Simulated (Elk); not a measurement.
# AgCl (Chlorargyrite): the cost of one run

Program: Elk 11.2.3 (patched build). Level of theory: DFT PBEsol, all-electron APW+lo, scalar-relativistic unless said. These are calculated values, not measurements.

The COD entry's cell or inner coordinates are ideal or old and differ from later refinements, so a difference from it is no clean test against experiment.

## (1) The structure to begin with

The structure is cubic, space group Fm-3m (No. 225). The conventional cell has a = 5.470 Å, b = 5.470 Å, c = 5.470 Å, α = 90.00°, β = 90.00°, γ = 90.00°. Ag (site symmetry m-3m) has 6 Cl at 2.73 Å as nearest neighbours. Around Cl (site symmetry m-3m) lie 6 Ag at 2.73 Å.

Structure file:

```cif
data_structure
_symmetry_space_group_name_H-M 'P 1'
_symmetry_Int_Tables_number 1
_cell_length_a 3.8679
_cell_length_b 3.8679
_cell_length_c 3.8679
_cell_angle_alpha 60.000
_cell_angle_beta 60.000
_cell_angle_gamma 60.000
_cell_volume 40.92
loop_
_atom_site_label
_atom_site_type_symbol
_atom_site_fract_x
_atom_site_fract_y
_atom_site_fract_z
_atom_site_occupancy
Ag1 Ag 0.00000 0.00000 0.00000 1
Cl1 Cl 0.50000 0.50000 0.50000 1
```

Cartesian axes are those of the input's lattice vectors. The structure goes back to a database entry.

## (2) Reference run, ground state, Elk

Input file elk.in:

```
tasks
  0

xctype
  22

rgkmax
  7.5

gmaxvr
  14.0

lmaxapw
  9

lmaxo
  7

lmaxi
  2

nrmtscf
  1.5

lradstp
  4

nempty
  5

epspot
  1e-06

epsengy
  0.0001

maxscl
  150

swidth
  0.001

sppath
  './'

avec
  0.00000000000 5.16840095085 5.16840095085
  5.16840095085 0.00000000000 5.16840095085
  5.16840095085 5.16840095085 0.00000000000

atoms
  2
  'Ag.in'
  1
  0.000000000000 0.000000000000 0.000000000000   0.000 0.000 0.000
  'Cl.in'
  1
  0.500000000000 0.500000000000 0.500000000000   0.000 0.000 0.000

ngridk
  8 8 8
```

The species files are Elk's own, with muffin-tin radii of Ag 2.58, Cl 2.18 bohr and local orbitals added for Cl d.

Launch:

```console
OMP_NUM_THREADS=1 elk
```

**Question.** How long does this run take on 1 thread of Intel Xeon Platinum 8488C (Sapphire Rapids), shared host, and how much memory does it need?

About 8.7 s, with a peak of 0.07 GiB.
